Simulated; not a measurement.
**In2O3: a point defect seen from the nuclei (Cl on an O site)**

How do the nuclei near a point defect see it? The defect is Cl on an O site in In2O3 (cell charge 0), first unrelaxed. The cell is a supercell built from a COD entry. Planned: a relaxation, then a check of algorithm with beta.

Method: DFT, PBE, plane-wave PAW, default files, scalar-relativistic, as far as a step names no other.

## 1. The structure to begin with

Symmetry: P1, No. 1, triclinic system. The conventional cell has a = 7.971 Å, b = 7.971 Å, c = 7.971 Å, α = 87.00°, β = 87.00°, γ = 87.00°. In (site symmetry 1) has 6 O at 2.12 to 2.26 Å in its first shell of neighbours. Around In (site symmetry 1) lie 5 O at 2.12 to 2.26 Å and 1 Cl at 2.26 Å. In (site symmetry 1) has 5 O at 2.12 to 2.26 Å and 1 Cl at 2.36 Å in its first shell of neighbours. Only part of the 40 independent sites is listed.

Coordinates:

```cif
data_structure
_symmetry_space_group_name_H-M 'P1'
_symmetry_Int_Tables_number 1
_cell_length_a 7.9710
_cell_length_b 7.9710
_cell_length_c 7.9710
_cell_angle_alpha 87.003
_cell_angle_beta 87.003
_cell_angle_gamma 87.003
_cell_volume 504.44
loop_
_atom_site_label
_atom_site_type_symbol
_atom_site_symmetry_multiplicity
_atom_site_Wyckoff_symbol
_atom_site_fract_x
_atom_site_fract_y
_atom_site_fract_z
_atom_site_occupancy
In1 In 1 a 0.64269 0.64269 0.64269 1
In2 In 1 a 0.64269 0.14269 0.14269 1
In3 In 1 a 0.14269 0.64269 0.14269 1
In4 In 1 a 0.14269 0.14269 0.64269 1
In5 In 1 a 0.85731 0.85731 0.85731 1
In6 In 1 a 0.85731 0.35731 0.35731 1
In7 In 1 a 0.35731 0.85731 0.35731 1
In8 In 1 a 0.35731 0.35731 0.85731 1
In9 In 1 a 0.35731 0.35731 0.35731 1
In10 In 1 a 0.35731 0.85731 0.85731 1
In11 In 1 a 0.85731 0.35731 0.85731 1
In12 In 1 a 0.85731 0.85731 0.35731 1
In13 In 1 a 0.14269 0.14269 0.14269 1
In14 In 1 a 0.14269 0.64269 0.64269 1
In15 In 1 a 0.64269 0.14269 0.64269 1
In16 In 1 a 0.64269 0.64269 0.14269 1
Cl1 Cl 1 a 0.23794 0.59356 0.40418 1
O1 O 1 a 0.25000 0.10100 0.89900 1
O2 O 1 a 0.75000 0.60100 0.89900 1
O3 O 1 a 0.75000 0.10100 0.39900 1
O4 O 1 a 0.60100 0.39900 0.25000 1
O5 O 1 a 0.60100 0.89900 0.75000 1
O6 O 1 a 0.10100 0.39900 0.75000 1
O7 O 1 a 0.10100 0.89900 0.25000 1
O8 O 1 a 0.39900 0.25000 0.60100 1
O9 O 1 a 0.39900 0.75000 0.10100 1
O10 O 1 a 0.89900 0.25000 0.10100 1
O11 O 1 a 0.89900 0.75000 0.60100 1
O12 O 1 a 0.75000 0.39900 0.60100 1
O13 O 1 a 0.75000 0.89900 0.10100 1
O14 O 1 a 0.25000 0.39900 0.10100 1
O15 O 1 a 0.25000 0.89900 0.60100 1
O16 O 1 a 0.39900 0.60100 0.75000 1
O17 O 1 a 0.39900 0.10100 0.25000 1
O18 O 1 a 0.89900 0.60100 0.25000 1
O19 O 1 a 0.89900 0.10100 0.75000 1
O20 O 1 a 0.60100 0.75000 0.39900 1
O21 O 1 a 0.60100 0.25000 0.89900 1
O22 O 1 a 0.10100 0.75000 0.89900 1
O23 O 1 a 0.10100 0.25000 0.39900 1
```

Atom 17 of the input is the impurity.

## 2. Relaxation of the positions

Input file input.yaml:

```yaml
crystal:
  lattice:
    - [-5.487, -3.167920927, 4.8366666667]
    - [5.487, -3.167920927, 4.8366666667]
    - [0.0, 6.335841854, 4.8366666667]
  atoms:
    - { symbol: In, position: [0.35731, 0.35731, 0.35731] }
    - { symbol: In, position: [0.85731, 0.85731, 0.35731] }
    - { symbol: In, position: [0.85731, 0.35731, 0.85731] }
    - { symbol: In, position: [0.35731, 0.85731, 0.85731] }
    - { symbol: In, position: [0.14269, 0.14269, 0.14269] }
    - { symbol: In, position: [0.64269, 0.64269, 0.14269] }
    - { symbol: In, position: [0.64269, 0.14269, 0.64269] }
    - { symbol: In, position: [0.14269, 0.64269, 0.64269] }
    - { symbol: In, position: [0.64269, 0.64269, 0.64269] }
    - { symbol: In, position: [0.14269, 0.14269, 0.64269] }
    - { symbol: In, position: [0.14269, 0.64269, 0.14269] }
    - { symbol: In, position: [0.64269, 0.14269, 0.14269] }
    - { symbol: In, position: [0.85731, 0.85731, 0.85731] }
    - { symbol: In, position: [0.35731, 0.35731, 0.85731] }
    - { symbol: In, position: [0.35731, 0.85731, 0.35731] }
    - { symbol: In, position: [0.85731, 0.35731, 0.35731] }
    - { symbol: Cl, position: [0.5958165103, 0.4064430881, 0.7620647363], spin: 1.0 }
    - { symbol: O, position: [0.101, 0.899, 0.75] }
    - { symbol: O, position: [0.101, 0.399, 0.25] }
    - { symbol: O, position: [0.601, 0.899, 0.25] }
    - { symbol: O, position: [0.75, 0.601, 0.399] }
    - { symbol: O, position: [0.25, 0.101, 0.399] }
    - { symbol: O, position: [0.25, 0.601, 0.899] }
    - { symbol: O, position: [0.75, 0.101, 0.899] }
    - { symbol: O, position: [0.399, 0.75, 0.601] }
    - { symbol: O, position: [0.899, 0.25, 0.601] }
    - { symbol: O, position: [0.899, 0.75, 0.101] }
    - { symbol: O, position: [0.399, 0.25, 0.101] }
    - { symbol: O, position: [0.399, 0.601, 0.25] }
    - { symbol: O, position: [0.899, 0.101, 0.25] }
    - { symbol: O, position: [0.899, 0.601, 0.75] }
    - { symbol: O, position: [0.399, 0.101, 0.75] }
    - { symbol: O, position: [0.25, 0.399, 0.601] }
    - { symbol: O, position: [0.75, 0.899, 0.601] }
    - { symbol: O, position: [0.75, 0.399, 0.101] }
    - { symbol: O, position: [0.25, 0.899, 0.101] }
    - { symbol: O, position: [0.601, 0.25, 0.399] }
    - { symbol: O, position: [0.101, 0.75, 0.399] }
    - { symbol: O, position: [0.101, 0.25, 0.899] }
    - { symbol: O, position: [0.601, 0.75, 0.899] }
magnetization:
  spin_polarized: true
kpoints:
  mp_grid: { grid: [3, 3, 3] }
scf:
  occupations: { method: fermi_dirac, width: 0.01 }
hamiltonian:
  xc: pbe
  pseudopotentials: { kind: paw }
output:
  forces: true
  stress: true
  populations: true
  efg:
    quadrupole_moments_barn: { In: 0.772, Cl: -0.08112, O: -0.02558 }
    contact_densities: true
relax:
  f_tol: 0.03
  max_steps: 40
```

Launch:

```sh
> dft run input.yaml --threads 4 --pin off --max-ram 10240MiB --backend cpu --events-out ev --progress --plain --runs-dir out
```

Standard output:

```text
[... 1 line left out ...]
Warning: RAYON_NUM_THREADS=4 ignored (pool sized by the plan → 4); use --threads N
In: output.efg is read without spin–orbit coupling, which moves field gradients at and beside such atoms by some per cent and up to a factor of two; PAW files take it under magnetization.noncollinear and magnetization.spin_orbit
Engine: dft, aarch64-unknown-linux-gnu
Pseudopotentials: kind: paw
Pseudopotential: In, paw, valence charge 13, recommended cutoff 420 eV (normal), In.paw
Pseudopotential: Cl, paw, valence charge 7, recommended cutoff 420 eV (normal), Cl.paw
Pseudopotential: O, paw, valence charge 6, recommended cutoff 420 eV (normal), O.paw
Functional definition: PBE
  parameter kappa = 0.804
  parameter beta = 0.06672455060314922
  exchange = pbe_x(kappa = kappa, mu = beta*pi^2/3)
  correlation = pbe_c(beta = beta)
Crystal: 40 atoms, lattice volume = 504.437 Å³
Basis set: ecut = 420 eV, 9899 PW (Γ), exchange–correlation on 108×108×108 points (8 copies of the dense FFT grid, shifted against one another)
Bands: 217, of which v1, the nominal top of the filled ones, is band 177 counted from 1 (176 counted from 0)
Symmetry: 1 space group operations
Space group: P1 (ITA 1), of the structure as read, at distance tolerance 8.0e-5 Å
Magnetic group: BNS 1.1 (UNI 1), of the structure as read, at distance tolerance 8.0e-5 Å
k-points: 14 of 27 (time reversal used)
Non-local potential: In, projectors of the file, l = 0: 2, l = 1: 2, l = 2: 2, l = 3: 2
Non-local potential: Cl, projectors of the file, l = 0: 2, l = 1: 2, l = 2: 2
Non-local potential: O, projectors of the file, l = 0: 2, l = 1: 2, l = 2: 1
PAW form: soft (Blöchl's): semilocal exchange-correlation on the pseudo side does not see the compensation charge
PAW one-centre angular grid: In, 590 points (default); XC on 64 Gauss nodes
PAW one-centre angular grid: Cl, 110 points (default); XC on 64 Gauss nodes
PAW one-centre angular grid: O, 110 points (default); XC on 64 Gauss nodes
Initial density: superposition of atomic densities (chi_scale 0.1, normalization cell, long waves kept (reshape's long-wave potential 0.06 eV rms))
Starting moments: Σ|m| = 1 μB on 1 of 40 sites
Initial wavefunctions: pseudopotential atomic-orbital guess
Functional: x = pbe(κ = 0.804, μ = 0.2195149727645171), c = pbe(β = 0.06672455060314922)
SCF iter   1: F=—  HF=-103697.844201 eV  |F-HF|=—  |Δ(HF+E_count)|=         —  Δρ=3.73e-2 (↑3.73e-2 ↓3.61e-2)  dr2=2.06e1  dr2_m=2.31e-1  M=0.024 μB ∫|m|=0.138 μB  β_m=0.30  ethr=3.10e-3  ⟨swp⟩=5.8  Hψ=23073  notcnv=0  defer=214
preconditioner: auto → Resta (q_TF=auto, 2.571 Å⁻¹)  ε∞=4.3  [insulator: Δε(μ)=0.096 eV  Ē_g=16.976 eV  σ=0.010 eV  W_gap=0.85  n_scr=152 (ndim 8)  ℏωp=31.1 eV  f_vac=0.000  D(μ)=3.28/eV (n_scr^D=6)  ε∞_Penn≈4.3]
spin=Collinear: Resta preconditioning applied to the charge; magnetization (m = ρ↑ − ρ↓) channel mixes plain (no charge-response kernel on spin).
SCF iter   2: F=—  HF=-103694.663525 eV  |F-HF|=—  |Δ(HF+E_count)|=    3.18e0  Δρ=2.52e-2 (↑2.52e-2 ↓2.46e-2)  dr2=9.00e0  dr2_m=1.23e-1  M=0.019 μB ∫|m|=0.102 μB  β_m=0.30  ethr=3.10e-3  ⟨swp⟩=2.0  Hψ=7162  notcnv=0  defer=966
SCF iter   3: F=—  HF=-103692.317414 eV  |F-HF|=—  |Δ(HF+E_count)|=    2.35e0  Δρ=8.75e-3 (↑8.20e-3 ↓8.75e-3)  dr2=6.69e-1  dr2_m=6.48e-2  M=0.015 μB ∫|m|=0.078 μB  β_m=0.30  ethr=2.55e-3  ⟨swp⟩=3.4  Hψ=10445  notcnv=0  defer=966
SCF iter   4: F=—  HF=-103692.240648 eV  |F-HF|=—  |Δ(HF+E_count)|=   7.68e-2  Δρ=4.16e-3 (↑3.56e-3 ↓4.16e-3)  dr2=1.17e-1  dr2_m=3.45e-2  M=0.012 μB ∫|m|=0.056 μB  β_m=0.30  ethr=1.89e-4  ⟨swp⟩=3.8  Hψ=12006  notcnv=0  defer=948
SCF iter   5: F=—  HF=-103692.275830 eV  |F-HF|=—  |Δ(HF+E_count)|=   3.52e-2  Δρ=2.63e-3 (↑2.37e-3 ↓2.63e-3)  dr2=3.96e-2  dr2_m=1.82e-2  M=0.008 μB ∫|m|=0.045 μB  β_m=0.30  ethr=3.30e-5  ⟨swp⟩=2.1  Hψ=7859  notcnv=0  defer=948
[... 90 lines left out ...]
  atom  23  O  V_zz =    -5.312777   η = 0.2062   by run symmetry: allowed   C_q = +3.2861 MHz
            electrostatic potential = -628.131163 V   contact ρ = 2158.545727 e/Å³   contact ρ_s (e/Å³): all electrons -0.000000, valence +0.000000
  atom  24  O  V_zz =    -4.132747   η = 0.5949   by run symmetry: allowed   C_q = +2.5562 MHz
            electrostatic potential = -628.135342 V   contact ρ = 2158.629224 e/Å³   contact ρ_s (e/Å³): all electrons -0.000000, valence -0.000000
  atom  25  O  V_zz =    -5.312772   η = 0.2065   by run symmetry: allowed   C_q = +3.2861 MHz
            electrostatic potential = -628.130925 V   contact ρ = 2158.545762 e/Å³   contact ρ_s (e/Å³): all electrons +0.000000, valence +0.000000
  atom  26  O  V_zz =    -4.132606   η = 0.5946   by run symmetry: allowed   C_q = +2.5561 MHz
            electrostatic potential = -628.135290 V   contact ρ = 2158.629863 e/Å³   contact ρ_s (e/Å³): all electrons -0.000000, valence -0.000000
  atom  27  O  V_zz =    -3.520338   η = 0.8839   by run symmetry: allowed   C_q = +2.1774 MHz
            electrostatic potential = -628.041122 V   contact ρ = 2158.426437 e/Å³   contact ρ_s (e/Å³): all electrons -0.000000, valence -0.000000
  atom  28  O  V_zz =    -4.701518   η = 0.9330   by run symmetry: allowed   C_q = +2.9080 MHz
            electrostatic potential = -628.140274 V   contact ρ = 2158.414292 e/Å³   contact ρ_s (e/Å³): all electrons -0.000000, valence -0.000000
  atom  29  O  V_zz =    -4.128996   η = 0.9629   by run symmetry: allowed   C_q = +2.5539 MHz
            electrostatic potential = -628.124068 V   contact ρ = 2158.520431 e/Å³   contact ρ_s (e/Å³): all electrons -0.000000, valence -0.000000
  atom  30  O  V_zz =    -4.462798   η = 0.0048   by run symmetry: allowed   C_q = +2.7603 MHz
            electrostatic potential = -628.108270 V   contact ρ = 2158.485308 e/Å³   contact ρ_s (e/Å³): all electrons +0.000000, valence +0.000000
  atom  31  O  V_zz =    -4.689723   η = 0.6123   by run symmetry: allowed   C_q = +2.9007 MHz
            electrostatic potential = -628.149571 V   contact ρ = 2158.632076 e/Å³   contact ρ_s (e/Å³): all electrons -0.000000, valence -0.000000
  atom  32  O  V_zz =    -4.690718   η = 0.6123   by run symmetry: allowed   C_q = +2.9013 MHz
            electrostatic potential = -628.149566 V   contact ρ = 2158.631733 e/Å³   contact ρ_s (e/Å³): all electrons -0.000000, valence -0.000000
  atom  33  O  V_zz =    -5.796604   η = 0.2089   by run symmetry: allowed   C_q = +3.5853 MHz
            electrostatic potential = -628.111224 V   contact ρ = 2158.590361 e/Å³   contact ρ_s (e/Å³): all electrons +0.000000, valence +0.000000
  atom  34  O  V_zz =    +2.935358   η = 0.8397   by run symmetry: allowed   C_q = -1.8156 MHz
            electrostatic potential = -627.813803 V   contact ρ = 2158.680198 e/Å³   contact ρ_s (e/Å³): all electrons -0.000000, valence -0.000000
  atom  35  O  V_zz =    -4.435968   η = 0.5418   by run symmetry: allowed   C_q = +2.7437 MHz
            electrostatic potential = -628.092660 V   contact ρ = 2158.519606 e/Å³   contact ρ_s (e/Å³): all electrons -0.000000, valence -0.000000
  atom  36  O  V_zz =    -4.180247   η = 0.8119   by run symmetry: allowed   C_q = +2.5856 MHz
            electrostatic potential = -628.145830 V   contact ρ = 2158.439816 e/Å³   contact ρ_s (e/Å³): all electrons -0.000000, valence -0.000000
  atom  37  O  V_zz =    -4.437397   η = 0.5413   by run symmetry: allowed   C_q = +2.7446 MHz
            electrostatic potential = -628.092510 V   contact ρ = 2158.519833 e/Å³   contact ρ_s (e/Å³): all electrons -0.000000, valence -0.000000
  atom  38  O  V_zz =    -4.179515   η = 0.8111   by run symmetry: allowed   C_q = +2.5851 MHz
            electrostatic potential = -628.145661 V   contact ρ = 2158.440125 e/Å³   contact ρ_s (e/Å³): all electrons -0.000000, valence -0.000000
  atom  39  O  V_zz =    +2.935541   η = 0.8388   by run symmetry: allowed   C_q = -1.8157 MHz
            electrostatic potential = -627.813571 V   contact ρ = 2158.680994 e/Å³   contact ρ_s (e/Å³): all electrons +0.000000, valence +0.000000
  atom  40  O  V_zz =    -5.798544   η = 0.2095   by run symmetry: allowed   C_q = +3.5865 MHz
            electrostatic potential = -628.111529 V   contact ρ = 2158.589814 e/Å³   contact ρ_s (e/Å³): all electrons +0.000000, valence +0.000000
--- Band table (eV; the first three rows and the last of 28) ---
[... 4 lines left out ...]
--- Relaxed structure (5 steps of the walk, 5 accepted, 0 SCFs on fresh bases) ---
  F+E_penalty+E_count = -103695.85940248 eV   max|allowed force component| = 4.615e-3 eV/Å
  atoms:
[... 40 lines left out ...]
--- Löwdin populations: 40 sites ---
  site symbol       q [e]    m [muB]
[... 40 lines left out ...]
  spilling = 0.003077 (of n_electrons = 353.000000)
```

It took 13 min on 4 threads of Arm Neoverse V2, shared host; peak memory 4.2 GiB.

Relaxation path:

```csv
step,energy change (eV),largest force component (eV/Å)
1,0.0000,7.089
2,-2.7560,1.613
3,-3.3814,0.404
4,-3.5446,0.062
5,-3.5461,0.005
```

Atom 14 (In) moved farthest, 0.383 Å; the mean move was 0.102 Å.

State: no gap over 0.1 eV on the mesh, largest force 0.006 eV/Å, pressure 13.9 GPa.

Like atoms gathered into sites: 12 of 22, those nearest the defect, the farthest of each element and the two largest gradients.

| site | atoms | distance from the defect (Å) | V_zz (10²¹ V/m²) | η | C_Q (MHz) |
| --- | --- | --- | --- | --- | --- |
| Cl | 17 | 0.00 | 6.61 | 0.80 | -13.0 (³⁵Cl) |
| In9 | 9, 14 | 2.39 | 5.72 | 0.86 | 107 (¹¹⁵In) |
| In3 | 3, 7 | 2.57 | 11.06 | 0.38 | 206 (¹¹⁵In) |
| O24 | 24, 26 | 2.93 | -4.13 | 0.59 | 2.56 (¹⁷O) |
| O31 | 31, 32 | 2.99 | -4.69 | 0.61 | 2.90 (¹⁷O) |
| O33 | 33, 40 | 3.07 | -5.80 | 0.21 | 3.59 (¹⁷O) |
| O35 | 35, 37 | 3.15 | -4.44 | 0.54 | 2.74 (¹⁷O) |
| O23 | 23, 25 | 3.17 | -5.31 | 0.21 | 3.29 (¹⁷O) |
| O21 | 21, 28 | 3.41 | -4.70 | 0.93 | 2.91 (¹⁷O) |
| In10 | 10, 13 | 4.51 | 9.72 | 0.08 | 181 (¹¹⁵In) |
| In2 | 2, 5 | 5.19 | -4.10 | 0.89 | -76.6 (¹¹⁵In) |
| O19 | 19, 20 | 5.38 | -4.05 | 0.62 | 2.50 (¹⁷O) |

Conventions: |V_zz| ≥ |V_yy| ≥ |V_xx|, η = (V_xx − V_yy)/V_zz, C_Q = eQV_zz/h. Quadrupole moments are those of Pyykkö's year-2017 table.

Direction of the V_zz axis (Cartesian unit vector):

```
site  atom      x      y      z
 In1     1   0.13   0.14   0.98
 In2     2   0.90  -0.40   0.18
 In3     3  -0.23  -0.12   0.96
 In4     4   0.34  -0.19   0.92
 In9     9   0.71  -0.70  -0.02
In10    10  -0.11   0.05   0.99
In11    11  -0.12  -0.13   0.98
In12    12   0.07   0.03   1.00
  Cl    17   0.00   0.85  -0.53
 O18    18   0.00   0.49   0.87
```

[end of part 1 of 2]
